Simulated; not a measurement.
Runs of the program on RbCl. The structure is cubic, space group Pm-3m (No. 221). Conventional cell: a = 3.936 Å, b = 3.936 Å, c = 3.936 Å, α = 90.00°, β = 90.00°, γ = 90.00°. Rb (site symmetry m-3m) is surrounded by 8 Cl at 3.41 Å. Around Cl (site symmetry m-3m) lie 8 Rb at 3.41 Å. Measurements of this composition are mostly on another form, of space group No. 225.

```tsv
task	level	potentials or basis	spin	cell	k mesh	cutoff (eV)	smearing	gap on the mesh (eV)	pressure (GPa)
single point	LDA	all-electron LAPW, scalar-relativistic	off	as given	7 × 7 × 7	120	gaussian 0.02 eV	4.55	(a)
relaxation of cell and atoms	LDA	all-electron LAPW, relativistic spinors	SOC, no magnetisation	relaxed	5 × 5 × 5	-	tetrahedron	5.12	0.0
single point	PBE	all-electron LAPW, scalar-relativistic	off	as given	7 × 7 × 7	121	gaussian 0.02 eV	4.99	0.9
single point	PBE	all-electron LAPW, scalar-relativistic	off	as given	7 × 7 × 7	121	gaussian 0.05 eV	4.99	0.9
```

Alike in all rows: basis error allowed 0.001 eV/atom.

**Question.** Fill in the values left out.

**Answer.** (a) -2.3.

Caveats: an odd mesh through Γ misses points on the zone boundary, where band edges often lie (some runs); with tetrahedron occupations forces and stress needn't match the slope of the energy (some runs).

A k mesh can miss the band edges, and rows without SOC leave out spin-orbit coupling on Rb.

Wall times with 2 atoms in the input: LDA single point, 3.2 s; PBE single point (2 runs), 3.5 to 3.9 s each; LDA cell relaxation with spin-orbit coupling, 59 s. They ran on one thread of Arm Neoverse V2. The times give a sense of scale, and aren't a controlled comparison. The hosts were shared, so the times are rough. The program was a development build.
